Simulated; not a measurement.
# Cs2SnBr6: one candidate structure, part 2 of 3

Where does Cs2SnBr6 go from the start given, structure listed in a database for this formula (Fm-3m, No. 225)?

DFT PBE, scalar-relativistic, plane waves, PAW. The steps go on from the part before.

## Step 3: The relaxation

File input.yaml:

```yaml
crystal:
  lattice:
    - [0.0, 5.4931416073, 5.4931416073]
    - [5.4931416073, 0.0, 5.4931416073]
    - [5.4931416073, 5.4931416073, 0.0]
  atoms:
    - { symbol: Cs, position: [0.75, 0.75, 0.75] }
    - { symbol: Cs, position: [0.25, 0.25, 0.25] }
    - { symbol: Sn, position: [0.0, 0.0, 0.0] }
    - { symbol: Br, position: [0.23935161, 0.23935161, 0.76064839] }
    - { symbol: Br, position: [0.76064839, 0.76064839, 0.23935161] }
    - { symbol: Br, position: [0.76064839, 0.23935161, 0.23935161] }
    - { symbol: Br, position: [0.23935161, 0.76064839, 0.23935161] }
    - { symbol: Br, position: [0.23935161, 0.76064839, 0.76064839] }
    - { symbol: Br, position: [0.76064839, 0.23935161, 0.76064839] }
basis:
  ecutwfc: 420
kpoints:
  mp_grid: { grid: [4, 4, 4] }
hamiltonian:
  xc: pbe
scf:
  occupations: { method: gaussian, width: 0.02 }
output:
  forces: true
  stress: true
  eigenvalues: true
relax:
  adjacent_minimum: "off"
  f_tol: 0.01
  max_steps: 80
  cell: { stress_tol: 0.05 }
```

Started as:

```console
$ dft run input.yaml --threads 1 --pin off --max-ram 2560MiB --backend cpu --events-out ev --progress --plain --runs-dir out
```

The program printed:

```text
Warning: RAYON_NUM_THREADS=1 ignored (pool sized by the plan → 1); use --threads N
Engine: dft, x86_64-unknown-linux-gnu
Pseudopotentials: kind: paw
Pseudopotential: Cs, paw, valence charge 9, recommended cutoff 420 eV (normal), Cs.paw
Pseudopotential: Sn, paw, valence charge 14, recommended cutoff 420 eV (normal), Sn.paw
Pseudopotential: Br, paw, valence charge 7, recommended cutoff 420 eV (normal), Br.paw
Functional definition: PBE
  parameter kappa = 0.804
  parameter beta = 0.06672455060314922
  exchange = pbe_x(kappa = kappa, mu = beta*pi^2/3)
  correlation = pbe_c(beta = beta)
Crystal: 9 atoms, lattice volume = 331.507 Å³
Basis set: ecut = 420 eV, 6423 PW (Γ), exchange–correlation on 108×108×108 points (8 copies of the dense FFT grid, shifted against one another)
Bands: 46, of which v1, the nominal top of the filled ones, is band 37 counted from 1 (36 counted from 0)
Symmetry: 48 space group operations
Space group: Fm-3m (ITA 225), of the structure as read, at distance tolerance 6.9e-5 Å
k-points: 8 of 64
Non-local potential: Cs, projectors of the file, l = 0: 3, l = 1: 2, l = 2: 2, l = 3: 2
Non-local potential: Sn, projectors of the file, l = 0: 2, l = 1: 2, l = 2: 2, l = 3: 2
Non-local potential: Br, projectors of the file, l = 0: 2, l = 1: 2, l = 2: 2
PAW form: soft (Blöchl's): semilocal exchange-correlation on the pseudo side does not see the compensation charge
PAW one-centre angular grid: Cs, 194 points (default); XC on 64 Gauss nodes
PAW one-centre angular grid: Sn, 590 points (default); XC on 64 Gauss nodes
PAW one-centre angular grid: Br, 110 points (default); XC on 64 Gauss nodes
Initial density: superposition of atomic densities (neutral atoms: chi_scale 0, normalization atom), corrected by the library's trained network
Initial wavefunctions: pseudopotential atomic-orbital guess
Functional: x = pbe(κ = 0.804, μ = 0.2195149727645171), c = pbe(β = 0.06672455060314922)
SCF iter   1: F=—  HF=-34076.142878 eV  |F-HF|=—  |Δ(HF+E_count)|=         —  Δρ=5.27e-4  dr2=8.23e-4  ethr=1.77e-3  ⟨swp⟩=11.0  Hψ=2070  notcnv=0
preconditioner: auto → Resta (q_TF=auto, 2.125 Å⁻¹)  ε∞=3.1  [insulator: Δε(μ)=1.446 eV  Ē_g=10.798 eV  σ=0.020 eV  W_gap=1.00  n_scr=58 (ndim 8)  ℏωp=15.8 eV  f_vac=0.030  D(μ)=0.00/eV (n_scr^D=0)  ε∞_Penn≈3.1]
SCF iter   2: F=—  HF=-34076.148762 eV  |F-HF|=—  |Δ(HF+E_count)|=   5.88e-3  Δρ=3.66e-4  dr2=5.50e-4  ethr=1.11e-6  ⟨swp⟩=3.0  Hψ=1107  notcnv=0  defer=20
SCF iter   3: F=—  HF=-34076.148854 eV  |F-HF|=—  |Δ(HF+E_count)|=   9.16e-5  Δρ=2.16e-4  dr2=1.35e-4  ethr=7.43e-7  ⟨swp⟩=2.5  Hψ=525  notcnv=0  defer=20
SCF iter   4: F=—  HF=-34076.149039 eV  |F-HF|=—  |Δ(HF+E_count)|=   1.85e-4  Δρ=3.91e-5  dr2=3.39e-6  ethr=1.83e-7  ⟨swp⟩=2.0  Hψ=657  notcnv=0  defer=20
SCF iter   5: F=—  HF=-34076.148974 eV  |F-HF|=—  |Δ(HF+E_count)|=   6.48e-5  Δρ=1.87e-5  dr2=2.55e-6  ethr=4.58e-9  ⟨swp⟩=2.0  Hψ=632  notcnv=0  defer=20
SCF iter   6: F=—  HF=-34076.148975 eV  |F-HF|=—  |Δ(HF+E_count)|=   3.43e-7  Δρ=8.73e-6  dr2=4.23e-7  ethr=3.44e-9  ⟨swp⟩=2.0  Hψ=420  notcnv=0  defer=20
SCF iter   7: F=-34076.148975 eV  HF=-34076.148975 eV  |F-HF|=1.34e-8  |Δ(HF+E_count)|=  7.42e-10  Δρ=1.98e-6  dr2=1.90e-8  ethr=1.35e-10  ⟨swp⟩=13.1  Hψ=1993  notcnv=0
SCF 1 converged in 7 iterations: F = -34076.148975 eV  dr2 = 1.90e-8
relax step   1: F+E_penalty+E_count = -34076.14897475 eV  Δ(F+E_penalty+E_count) = +0.000e0 eV  max|allowed force component| = 1.772e-1 eV/Å  Δτ_max = 0.0000 Å  P = +1.086 GPa  Ω = 331.507 Å³  (7 SCF iters, dr2 threshold 1.00e-7 eV, accepted)
Crystal: 9 atoms, lattice volume = 341.881 Å³
Basis set: ecut = 420 eV, 6735 PW (Γ), exchange–correlation on 108×108×108 points (8 copies of the dense FFT grid, shifted against one another)
Initial density: handed on by an earlier stage of this run
Initial wavefunctions: those handed on with the density
iter 1 solved again at ethr=5.92e-6 eV; its pass at ethr=3.10e-3 eV (dr2=4.38e-3 eV) is discarded
SCF iter   1: F=—  HF=-34076.193827 eV  |F-HF|=—  |Δ(HF+E_count)|=         —  Δρ=7.11e-4  dr2=4.22e-3  ethr=5.92e-6  ⟨swp⟩=3.9  Hψ=1949  notcnv=0
preconditioner: auto → Resta (q_TF=auto, 2.114 Å⁻¹)  ε∞=3.1  [insulator: Δε(μ)=1.356 eV  Ē_g=10.695 eV  σ=0.020 eV  W_gap=1.00  n_scr=58 (ndim 8)  ℏωp=15.6 eV  f_vac=0.035  D(μ)=0.00/eV (n_scr^D=0)  ε∞_Penn≈3.1]
SCF iter   2: F=—  HF=-34076.192683 eV  |F-HF|=—  |Δ(HF+E_count)|=   1.14e-3  Δρ=3.74e-4  dr2=1.38e-3  ethr=5.71e-6  ⟨swp⟩=2.0  Hψ=647  notcnv=0
SCF iter   3: F=—  HF=-34076.192160 eV  |F-HF|=—  |Δ(HF+E_count)|=   5.23e-4  Δρ=1.25e-4  dr2=2.01e-4  ethr=1.86e-6  ⟨swp⟩=2.2  Hψ=525  notcnv=0
SCF iter   4: F=—  HF=-34076.192043 eV  |F-HF|=—  |Δ(HF+E_count)|=   1.17e-4  Δρ=4.22e-5  dr2=7.59e-6  ethr=2.72e-7  ⟨swp⟩=2.0  Hψ=654  notcnv=0
SCF iter   5: F=-34076.192049 eV  HF=-34076.192049 eV  |F-HF|=5.33e-7  |Δ(HF+E_count)|=   6.16e-6  Δρ=7.81e-6  dr2=3.03e-7  ethr=1.22e-9  ⟨swp⟩=8.0  Hψ=2340  notcnv=0
SCF 2 converged in 5 iterations: F = -34076.192049 eV  dr2 = 3.03e-7
relax step   2: F+E_penalty+E_count = -34076.19204938 eV  Δ(F+E_penalty+E_count) = -4.307e-2 eV  max|allowed force component| = 2.392e-2 eV/Å  Δτ_max = 0.0006 Å  P = +0.308 GPa  Ω = 341.881 Å³  energy of the carried Pulay correction = -1.008e-3 eV  (5 SCF iters, dr2 threshold 9.00e-7 eV, accepted)
Crystal: 9 atoms, lattice volume = 355.014 Å³
Basis set: ecut = 420 eV, 6879 PW (Γ), exchange–correlation on 108×108×108 points (8 copies of the dense FFT grid, shifted against one another)
iter 1 solved again at ethr=1.59e-5 eV; its pass at ethr=3.10e-3 eV (dr2=1.18e-2 eV) is discarded
SCF iter   1: F=—  HF=-34076.210958 eV  |F-HF|=—  |Δ(HF+E_count)|=         —  Δρ=1.49e-3  dr2=1.18e-2  ethr=1.59e-5  ⟨swp⟩=4.2  Hψ=1971  notcnv=0
preconditioner: auto → Resta (q_TF=auto, 2.101 Å⁻¹)  ε∞=3.1  [insulator: Δε(μ)=1.453 eV  Ē_g=10.656 eV  σ=0.020 eV  W_gap=1.00  n_scr=58 (ndim 8)  ℏωp=15.3 eV  f_vac=0.048  D(μ)=0.00/eV (n_scr^D=0)  ε∞_Penn≈3.1]
SCF iter   2: F=—  HF=-34076.207820 eV  |F-HF|=—  |Δ(HF+E_count)|=   3.14e-3  Δρ=8.23e-4  dr2=4.20e-3  ethr=1.59e-5  ⟨swp⟩=2.0  Hψ=411  notcnv=0
SCF iter   3: F=—  HF=-34076.206375 eV  |F-HF|=—  |Δ(HF+E_count)|=   1.44e-3  Δρ=1.73e-4  dr2=2.71e-4  ethr=5.68e-6  ⟨swp⟩=3.2  Hψ=674  notcnv=0
SCF iter   4: F=—  HF=-34076.206333 eV  |F-HF|=—  |Δ(HF+E_count)|=   4.25e-5  Δρ=5.69e-5  dr2=2.24e-5  ethr=3.67e-7  ⟨swp⟩=2.8  Hψ=673  notcnv=0
SCF iter   5: F=—  HF=-34076.206274 eV  |F-HF|=—  |Δ(HF+E_count)|=   5.90e-5  Δρ=1.53e-5  dr2=1.31e-6  ethr=3.03e-8  ⟨swp⟩=3.0  Hψ=746  notcnv=0
SCF iter   6: F=-34076.206276 eV  HF=-34076.206276 eV  |F-HF|=1.73e-7  |Δ(HF+E_count)|=   2.12e-6  Δρ=3.60e-6  dr2=7.12e-8  ethr=3.20e-10  ⟨swp⟩=9.9  Hψ=2139  notcnv=0
SCF 3 converged in 6 iterations: F = -34076.206276 eV  dr2 = 7.12e-8
relax step   3: F+E_penalty+E_count = -34076.20627612 eV  Δ(F+E_penalty+E_count) = -1.423e-2 eV  max|allowed force component| = 1.493e-2 eV/Å  Δτ_max = 0.0339 Å  P = +0.062 GPa  Ω = 355.014 Å³  energy of the carried Pulay correction = -2.241e-3 eV  (6 SCF iters, dr2 threshold 2.37e-7 eV, accepted)
Crystal: 9 atoms, lattice volume = 356.223 Å³
iter 1 solved again at ethr=9.71e-8 eV; its pass at ethr=3.10e-3 eV (dr2=7.19e-5 eV) is discarded
SCF iter   1: F=—  HF=-34076.206464 eV  |F-HF|=—  |Δ(HF+E_count)|=         —  Δρ=8.11e-5  dr2=5.57e-5  ethr=9.71e-8  ⟨swp⟩=3.0  Hψ=1656  notcnv=0
preconditioner: auto → Resta (q_TF=auto, 2.100 Å⁻¹)  ε∞=3.1  [insulator: Δε(μ)=1.458 eV  Ē_g=10.641 eV  σ=0.020 eV  W_gap=1.00  n_scr=58 (ndim 8)  ℏωp=15.2 eV  f_vac=0.047  D(μ)=0.00/eV (n_scr^D=0)  ε∞_Penn≈3.1]
SCF iter   2: F=—  HF=-34076.206441 eV  |F-HF|=—  |Δ(HF+E_count)|=   2.25e-5  Δρ=4.39e-5  dr2=1.91e-5  ethr=7.53e-8  ⟨swp⟩=2.0  Hψ=640  notcnv=0
SCF iter   3: F=—  HF=-34076.206438 eV  |F-HF|=—  |Δ(HF+E_count)|=   3.46e-6  Δρ=1.33e-5  dr2=2.73e-6  ethr=2.58e-8  ⟨swp⟩=2.1  Hψ=480  notcnv=0
SCF iter   4: F=—  HF=-34076.206370 eV  |F-HF|=—  |Δ(HF+E_count)|=   6.81e-5  Δρ=5.27e-6  dr2=1.19e-7  ethr=3.68e-9  ⟨swp⟩=2.0  Hψ=657  notcnv=0
SCF iter   5: F=-34076.206370 eV  HF=-34076.206370 eV  |F-HF|=7.79e-9  |Δ(HF+E_count)|=   9.47e-8  Δρ=7.91e-7  dr2=3.79e-9  ethr=1.88e-11  ⟨swp⟩=6.8  Hψ=2080  notcnv=0
SCF 4 converged in 5 iterations: F = -34076.206370 eV  dr2 = 3.79e-9
relax step   4: F+E_penalty+E_count = -34076.20636978 eV  Δ(F+E_penalty+E_count) = -9.366e-5 eV  max|allowed force component| = 9.132e-5 eV/Å  Δτ_max = 0.0009 Å  P = +0.003 GPa  Ω = 356.223 Å³  energy of the carried Pulay correction = -2.352e-3 eV  (5 SCF iters, dr2 threshold 1.39e-8 eV, accepted)
Initial wavefunctions: pseudopotential atomic-orbital guess (no wavefunctions were taken with the density)
iter 1 solved again at ethr=1.00e-6 eV; its pass at ethr=3.10e-3 eV (dr2=7.40e-4 eV) is discarded
SCF iter   1: F=—  HF=-34076.208651 eV  |F-HF|=—  |Δ(HF+E_count)|=         —  Δρ=4.16e-5  dr2=1.06e-6  ethr=1.00e-6  ⟨swp⟩=4.0  Hψ=3197  notcnv=0
eigensolver tolerance schedule: the retry pair's looser diagonalisation over-reported the residual by 698.49 of it (diagonalisation noise at 0.29 of the residual, at the tolerance the schedule requests for it); recorded, not acted on — ethr = c·dr2/N_el stays at c = 1.0e-1
preconditioner: auto → Resta (q_TF=auto, 2.100 Å⁻¹)  ε∞=3.1  [insulator: Δε(μ)=1.459 eV  Ē_g=10.640 eV  σ=0.020 eV  W_gap=1.00  n_scr=58 (ndim 8)  ℏωp=15.2 eV  f_vac=0.046  D(μ)=0.00/eV (n_scr^D=0)  ε∞_Penn≈3.1]
SCF iter   2: F=—  HF=-34076.208596 eV  |F-HF|=—  |Δ(HF+E_count)|=   5.52e-5  Δρ=2.19e-5  dr2=2.57e-7  ethr=1.43e-9  ⟨swp⟩=3.0  Hψ=730  notcnv=0
SCF iter   3: F=—  HF=-34076.208597 eV  |F-HF|=—  |Δ(HF+E_count)|=   1.31e-6  Δρ=4.13e-6  dr2=2.53e-8  ethr=3.48e-10  ⟨swp⟩=2.0  Hψ=664  notcnv=0
SCF iter   4: F=—  HF=-34076.208597 eV  |F-HF|=—  |Δ(HF+E_count)|=   4.30e-8  Δρ=6.55e-7  dr2=9.94e-10  ethr=3.42e-11  ⟨swp⟩=2.4  Hψ=576  notcnv=0
SCF iter   5: F=—  HF=-34076.208597 eV  |F-HF|=—  |Δ(HF+E_count)|=  8.95e-10  Δρ=1.90e-7  dr2=1.20e-10  ethr=1.34e-12  ⟨swp⟩=2.0  Hψ=644  notcnv=0
SCF iter   6: F=-34076.208597 eV  HF=-34076.208597 eV  |F-HF|=2.18e-11  |Δ(HF+E_count)|=  1.24e-10  Δρ=3.47e-8  dr2=1.44e-11  ethr=1.00e-12  ⟨swp⟩=6.5  Hψ=1457  notcnv=0
SCF 5 converged in 6 iterations: F = -34076.208597 eV  dr2 = 1.44e-11
relax step   5: F+E_penalty+E_count = -34076.20859697 eV  Δ(F+E_penalty+E_count) = -2.227e-3 eV  max|allowed force component| = 8.390e-4 eV/Å  Δτ_max = 0.0000 Å  P = +0.000 GPa  Ω = 356.223 Å³  stress off target by 1.88e-4 GPa  SCF on the basis re-selected at this cell (its energy is not comparable with the rows above)  (6 SCF iters)
basis re-selected at this cell: Δ(F+E_penalty+E_count) = -2.227e-3 eV, ΔP = -0.003 GPa vs the last step (what re-selecting the basis moved, of the pressure what is left beyond the Pulay correction that the steps carried, after the strain that the cell walked since its last selection, with what the two solves' SCF thresholds leave and, on support functions, any second-order correction that the steps lacked; it is no measure of the basis error at this ecutwfc). This SCF's stress stands 1.88e-4 GPa from its target on what of the cell is left free (relax.cell.stress_tol is 5.00e-2 GPa) and its largest allowed force component is 8.39e-4 eV/Å (relax.f_tol is 1.00e-2 eV/Å): within both
SCF converged after 6 iterations
Free energy (F): -34076.208597 eV
Harris-Foulkes:  -34076.208597 eV  (|F-HF|=2.18e-11)
Internal energy: -34076.208597 eV  (E = F + TS)
E sigma→0 (E₀):  -34076.208597 eV
Fermi energy:    2.595221 eV
--- Per-component energies (eV) ---
  E_band       = -433.820210
  E_kinetic    = 1269.377597
  E_local      = -3919.252130  (includes V_loc(G=0)·N_el)
  E_nonlocal   = 451.432296
  E_hartree    = 1603.813960
  E_xc         = -2314.711460
  E_vxc        = -966.249038  (∫ρ·V_xc dr)
  E_paw        = -27756.439796  (= ΣΔE_a)
  E_vpaw       = -476.756836  (= ΣTr[D̂ρ^β])
  E_aug_tail   = -0.000004  (compensation charges beyond the density's cutoff)
  E_ewald      = -3410.429059
  E_smearing   = -0.000000  (= −TS)
  E_closure    = 0.000000  (closes the sum)
  Σ components = -34076.208597   (vs F -34076.208597, Δ=0.00e0)
--- Forces (eV/Å), atoms counted from 1 ---
  atom   1  Cs     0.00000000    -0.00000000    -0.00000000
  atom   2  Cs    -0.00000000     0.00000000     0.00000000
  atom   3  Sn    -0.00000000     0.00000000     0.00000000
  atom   4  Br     0.00000000    -0.00000000    -0.00083895
  atom   5  Br    -0.00000000     0.00000000     0.00083895
  atom   6  Br    -0.00083895    -0.00000000    -0.00000000
  atom   7  Br    -0.00000000    -0.00083895    -0.00000000
  atom   8  Br     0.00083895     0.00000000     0.00000000
  atom   9  Br     0.00000000     0.00083895     0.00000000
  max |Σ_I F_I| component: 6.69e-18 eV/Å
--- Stress (GPa, compression-positive) ---
        0.000188       0.000000      -0.000000
        0.000000       0.000188       0.000000
       -0.000000       0.000000       0.000188
  P = ⅓ Tr σ = 0.0002 GPa (0.002 kbar)
--- Band table (eV; the first three rows and the last of 8) ---
  k-point 0: bands = ["-18.9865", "-18.9865", "-18.9060", "-18.9060", "-18.9060", "-17.7215", "-17.7154", "-11.7578", "-11.1973", "-11.1973", "-11.1973", "-10.9050", "-10.9050", "-4.6158", "-4.6158", "-4.6158", "-4.5526", "-4.5526", "-4.5526", "-4.4620", "-1.0033", "-1.0033", "-1.0033", "0.3365", "0.3365", "0.3365", "1.2197", "1.2197", "1.2285", "1.2285", "1.2285", "1.4676", "1.4676", "1.4676", "1.8657", "1.8657", "1.8657", "3.3244", "6.8299", "7.1224", "7.1224", "7.1224", "7.6297", "7.6297", "8.3227", "8.5453"]
  k-point 1: bands = ["-18.9865", "-18.9865", "-18.9060", "-18.9060", "-18.9060", "-17.7204", "-17.7161", "-11.7376", "-11.2303", "-11.1846", "-11.1846", "-10.9207", "-10.9207", "-4.5970", "-4.5970", "-4.5747", "-4.5513", "-4.5513", "-4.5386", "-4.3924", "-1.1124", "-0.9031", "-0.9031", "0.2815", "0.3878", "0.3878", "1.0576", "1.0576", "1.1031", "1.1031", "1.1102", "1.2937", "1.4587", "1.4587", "1.7435", "1.7435", "1.7835", "3.6836", "6.9846", "7.3287", "7.5838", "7.5838", "7.9717", "7.9717", "8.4733", "8.8778"]
  k-point 2: bands = ["-18.9865", "-18.9865", "-18.9060", "-18.9060", "-18.9060", "-17.7181", "-17.7181", "-11.7147", "-11.2661", "-11.1702", "-11.1702", "-10.9381", "-10.9381", "-4.5661", "-4.5661", "-4.5622", "-4.5622", "-4.5344", "-4.5194", "-4.3232", "-1.2180", "-0.7816", "-0.7816", "0.2509", "0.4563", "0.4563", "0.7857", "0.8922", "0.8922", "0.9278", "0.9278", "1.3927", "1.4444", "1.4444", "1.6594", "1.6594", "1.6677", "4.0176", "6.8004", "8.0226", "8.1422", "8.1422", "8.3219", "8.4814", "8.4814", "8.8318"]
  k-point 7: bands = ["-18.9865", "-18.9865", "-18.9060", "-18.9060", "-18.9060", "-17.7180", "-17.7180", "-11.7009", "-11.2151", "-11.2030", "-11.2030", "-10.9629", "-10.9252", "-4.5629", "-4.5467", "-4.5467", "-4.5463", "-4.5208", "-4.5174", "-4.2816", "-0.9693", "-0.8911", "-0.8911", "0.2495", "0.2495", "0.6271", "0.6958", "0.8342", "1.0100", "1.0100", "1.1368", "1.1368", "1.2832", "1.2899", "1.3366", "1.6381", "1.6381", "4.2196", "7.6286", "7.9896", "7.9896", "8.8040", "8.8040", "8.9521", "9.0650", "9.0650"]
--- Relaxed structure (4 steps of the walk, 4 accepted, 1 SCFs on fresh bases) ---
  F+E_penalty+E_count = -34076.20859697 eV   max|allowed force component| = 8.390e-4 eV/Å   (the final SCF, on the basis selected at the relaxed cell)
  cell:  # Å, volume = 356.2229 Å³
    - [1.019074406579118e-34, 5.626400211649891, 5.626400211649891]
    - [5.626400211649891, 8.534748155100113e-34, 5.626400211649891]
    - [5.626400211649891, 5.626400211649891, -1.401227309046288e-34]
  atoms:
    - { symbol: Cs, position: [0.7499999999999999, 0.7499999999999999, 0.7499999999999999] }
    - { symbol: Cs, position: [0.24999999999999997, 0.24999999999999997, 0.24999999999999997] }
    - { symbol: Sn, position: [2.0504943633849303e-19, -6.469474194636996e-20, -7.127386824600084e-20] }
    - { symbol: Br, position: [0.23612991015507898, 0.23612991015507898, 0.7638700898449208] }
    - { symbol: Br, position: [0.7638700898449208, 0.7638700898449208, 0.236129910155079] }
    - { symbol: Br, position: [0.7638700898449208, 0.236129910155079, 0.236129910155079] }
    - { symbol: Br, position: [0.236129910155079, 0.7638700898449208, 0.236129910155079] }
    - { symbol: Br, position: [0.236129910155079, 0.7638700898449208, 0.7638700898449208] }
    - { symbol: Br, position: [0.7638700898449208, 0.236129910155079, 0.7638700898449208] }
```

Wall time 23 s (1 thread of Intel Xeon 6975P-C (Granite Rapids), shared host); peak memory 0.66 GiB.

Relaxation path:

```csv
step,energy from step 1 (eV/cell),largest force component (eV/Å),pressure (GPa),volume (Å³)
1,0.0000,0.1772,1.09,331.51
2,-0.0431,0.0239,0.31,341.88
3,-0.0573,0.0149,0.06,355.01
4,-0.0574,0.0001,0.00,356.22
5,-0.0596,0.0008,0.00,356.22
```

Step 1 is the start. Step 5 repeats the geometry before it on a plane-wave basis chosen anew for that cell, so its energy need not be comparable with the rows above.

Lengths and angles in the start's conventional setting:

|  | before | after | change |
| --- | --- | --- | --- |
| a (Å) | 10.986 | 11.253 | +2.4 % |
| b (Å) | 10.986 | 11.253 | +2.4 % |
| c (Å) | 10.986 | 11.253 | +2.4 % |
| volume (Å³/atom) | 36.83 | 39.58 | +7.5 % |
| shortest distance (Å) | 2.630 | 2.657 | +1.0 % |
| space group (0.01 Å) | Fm-3m | Fm-3m | same |

Forces and stress were held to the start's 48 operations: a distortion of lower symmetry was not tested.

## Step 4: Changing settings: xc pbesol

File input.yaml:

```yaml
crystal:
  lattice:
    - [0.0, 5.6264002116, 5.6264002116]
    - [5.6264002116, 0.0, 5.6264002116]
    - [5.6264002116, 5.6264002116, 0.0]
  atoms:
    - { symbol: Cs, position: [0.75, 0.75, 0.75] }
    - { symbol: Cs, position: [0.25, 0.25, 0.25] }
    - { symbol: Sn, position: [0.0, 0.0, 0.0] }
    - { symbol: Br, position: [0.2361299102, 0.2361299102, 0.7638700898] }
    - { symbol: Br, position: [0.7638700898, 0.7638700898, 0.2361299102] }
    - { symbol: Br, position: [0.7638700898, 0.2361299102, 0.2361299102] }
    - { symbol: Br, position: [0.2361299102, 0.7638700898, 0.2361299102] }
    - { symbol: Br, position: [0.2361299102, 0.7638700898, 0.7638700898] }
    - { symbol: Br, position: [0.7638700898, 0.2361299102, 0.7638700898] }
basis:
  ecutwfc: 420
kpoints:
  mp_grid: { grid: [4, 4, 4] }
hamiltonian:
  xc: pbesol
scf:
  occupations: { method: gaussian, width: 0.02 }
output:
  forces: true
  eigenvalues: true
  stress: true
```

Started as:

```console
$ dft run input.yaml --threads 1 --pin off --max-ram 2560MiB --backend cpu --events-out ev --progress --plain --runs-dir out
```

The program printed, cut to the lines that bear on the results:

```text
Warning: RAYON_NUM_THREADS=1 ignored (pool sized by the plan → 1); use --threads N
[...]
[... 4 set-up lines as earlier in the session ...]
Functional definition: PBEsol
[...]
Crystal: 9 atoms, lattice volume = 356.223 Å³
[...]
  atom   5  Br    -0.00000000     0.00000000     0.21222020
  atom   6  Br    -0.21222020    -0.00000000    -0.00000000
  atom   7  Br     0.00000000    -0.21222020    -0.00000000
  atom   8  Br     0.21222020    -0.00000000     0.00000000
[...]
--- Stress (GPa, compression-positive) ---
       -1.335817       0.000000      -0.000000
        0.000000      -1.335817      -0.000000
        0.000000      -0.000000      -1.335817
  P = ⅓ Tr σ = -1.3358 GPa (-13.358 kbar)
--- Band table (eV; the first three rows and the last of 8) ---
[...]
```

It took 6.1 s on 1 thread of Intel Xeon 6975P-C (Granite Rapids), shared host; peak memory 0.63 GiB.

| run | ending | energy change | pressure (GPa) | gap (eV) | force (eV/Å) | cycles | time |
| --- | --- | --- | --- | --- | --- | --- | --- |
| step 3 | converged | - | 0.0 | 1.46 | 0.00 | - | 23 s |
| variant | converged | not comparable | -1.3 | 1.40 | 0.21 | 7 | 6.1 s |

Total energies don't compare across a change of functional; the pressure goes from 0.0 to -1.3 GPa, the gap on the mesh goes from 1.46 to 1.40 eV and the largest force goes from 0.00 to 0.21 eV/Å. At this fixed cell a lower pressure means that this functional prefers a smaller volume than the reference.

(Continued in part 3 of 3.)
